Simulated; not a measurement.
Na (P6_3/mmc) under several functionals

Plane-wave DFT with scalar-relativistic PAW potentials. The same structure was relaxed (cell and atoms, symmetry kept) in separate runs at each level. This form isn't the element's structure at ambient conditions. No spin polarisation.

```tsv
level	cutoff (eV)	k mesh	V (Å³/atom)	a (Å)	c (Å)
PBE+D3(BJ)	420	15×15×8	34.023	3.640	5.931
PBEsol	420	15×15×8	36.275	3.714	6.074
r2SCAN	500	15×15×8	37.804	3.765	6.160
```

Problem. Where does PBE (420 eV, k mesh 15×15×8) fall?

Solution. V (Å³/atom) 37.067, a (Å) 3.745, c (Å) 6.103. Its volume is between those of PBEsol and r2SCAN. The usual order of volumes, PBEsol < PBE, holds here (36.275, 37.067 Å³/atom). As a rule PBEsol, built on the gradient expansion of slowly varying densities, lies between LDA and PBE; PBE's stronger gradient term for exchange weakens bonds. Adding D3 to PBE changes the volume by -8.2 %; the term is attractive, so it pulls cells in. In metals the pairwise form ignores screening by the conduction electrons and often pulls in too far. r2SCAN lies 2.0 % over PBE in volume.

Timing: 4 timed runs behind this (inputs of 2 atoms) took 11 to 68 s of wall time each, on 1 to 2 threads of Intel Xeon 6975P-C (Granite Rapids), where recorded. Among them: PBE+D3(BJ) cell relaxation, 11 s on 2 threads; r2SCAN cell relaxation, 68 s on 2 threads. Each time covers all that its run computed. Some hosts were shared, and the program was a development build.
